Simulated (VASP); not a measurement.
Wanted: the native input for a VASP 6.6.1 run.

- Task: band structure
- Functional: LDA
- Potentials or basis: VASP PAW LDA potentials, release 64 (Pb_d, I)
- Cutoff: 520 eV
- k mesh: 8 × 8 × 4
- Occupations: gaussian, width 0.02 eV
- Spin: no spin polarisation
- Ladder: free
- Further INCAR settings: ALGO = Normal; EDIFF = 1e-07

The structure of PbI2 lies in POSCAR:

```
PbI2
1.0
    4.5550000000      0.0000000000      0.0000000000
   -2.2775000000      3.9447457142      0.0000000000
    0.0000000000      0.0000000000      6.9770000000
Pb I
1 2
Direct
    0.0000000000      0.0000000000      0.0000000000
    0.6666666667      0.3333333333      0.7350000000
    0.3333333333      0.6666666667      0.2650000000
```

These files were run (other wordings do the same):

INCAR

```
  PREC = Accurate
  ENCUT = 520
  EDIFF = 1E-7
  ISMEAR = 0
  SIGMA = 0.02
  LREAL = False
  LASPH = True
  NELM = 80
  ALGO = Normal
  ISIF = 2
  LWAVE = False
  LCHARG = False
  GGA = CA
```

KPOINTS

```
regular mesh
0
Gamma
  8 8 4
```

KPOINTS_OPT

```
path GMKGALHA,LM,KH
15
line-mode
reciprocal
 0.0000000000  0.0000000000  0.0000000000  G
 0.5000000000  0.0000000000  0.0000000000  M

 0.5000000000  0.0000000000  0.0000000000  M
 0.3333333333  0.3333333333  0.0000000000  K

 0.3333333333  0.3333333333  0.0000000000  K
 0.0000000000  0.0000000000  0.0000000000  G

 0.0000000000  0.0000000000  0.0000000000  G
 0.0000000000  0.0000000000  0.5000000000  A

 0.0000000000  0.0000000000  0.5000000000  A
 0.5000000000  0.0000000000  0.5000000000  L

 0.5000000000  0.0000000000  0.5000000000  L
 0.3333333333  0.3333333333  0.5000000000  H

 0.3333333333  0.3333333333  0.5000000000  H
 0.0000000000  0.0000000000  0.5000000000  A

 0.5000000000  0.0000000000  0.5000000000  L
 0.5000000000  0.0000000000  0.0000000000  M

 0.3333333333  0.3333333333  0.0000000000  K
 0.3333333333  0.3333333333  0.5000000000  H
```

Potentials or basis: VASP PAW LDA potentials, release 64 (Pb_d, I).

Launch:

```bash
$ cat potpaw_LDA.64/Pb_d/POTCAR potpaw_LDA.64/I/POTCAR > POTCAR
$ mpirun -np 1 vasp_std > vasp.out
```

Results of the run:

```yaml
Pressure: -1.0 GPa
Largest_force: 0.058 eV/Å
Band_gap_on_the_k_mesh: 2.03 eV, direct
Band_gap_along_the_path: 2.03 eV, direct
```

Caveat: spin-orbit coupling is left out, which as a rule narrows the gap of such compounds by several tenths of an eV.

Wall time 3.1 min on 1 thread of Intel(R) Xeon(R) Platinum 8559C (Emerald Rapids), on a shared host, peak memory 0.29 GiB.
